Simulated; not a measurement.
Space group P4/mmm (No. 123). a = 4.593 Å, b = 4.593 Å, c = 6.493 Å, α = 90.00°, β = 90.00°, γ = 90.00°
```tsv
atom	site	symmetry	x	y	z
Sn	1d	4/mmm	0.5000	0.5000	0.5000
Te	1b	4/mmm	0.0000	0.0000	0.5000
Te	1c	4/mmm	0.5000	0.5000	0.0000
Pb	1a	4/mmm	0.0000	0.0000	0.0000
```

Equation of state of this SnTe₂Pb structure (not necessarily the ground state), with shape and atoms relaxed at each volume where symmetry leaves them free. These are results of DFT PBE, scalar-relativistic, plane waves, PAW, not measurements.

Cutoff 420 eV; k points 8×8×6 on the computed 4-atom cell (Γ-centred); Gaussian smearing, width 0.01 eV; no spin polarisation.

```csv
V (Å³/atom),E − E(largest V) (meV/atom),P (GPa),gap on mesh (eV)
30.137,40.36,6.68,0.04
31.165,4.53,4.56,0.04
32.192,-18.78,2.76,0.04
33.220,-31.63,1.28,0.05
34.247,-35.61,-0.01,0.14
35.274,-31.96,-1.10,0.21
36.302,-21.85,-2.03,0.28
37.672,0.00,-3.05,0.37
```

Fit a third-order Birch–Murnaghan equation to E(V).

V0 = 34.24 Å³/atom, B0 = 39 GPa, B0' = 4.4.

Spin-orbit coupling is left out, which matters for the bands of heavy elements.

Wall times with 4 atoms in the input, where recorded: PBE fixed-volume relaxation (7 runs), 28 to 35 s each; PBE cell relaxation, 54 s. They ran on one thread of Intel Xeon Platinum 8488C (Sapphire Rapids). Each time covers all that its run computed. The hosts were shared, and the program was a development build.
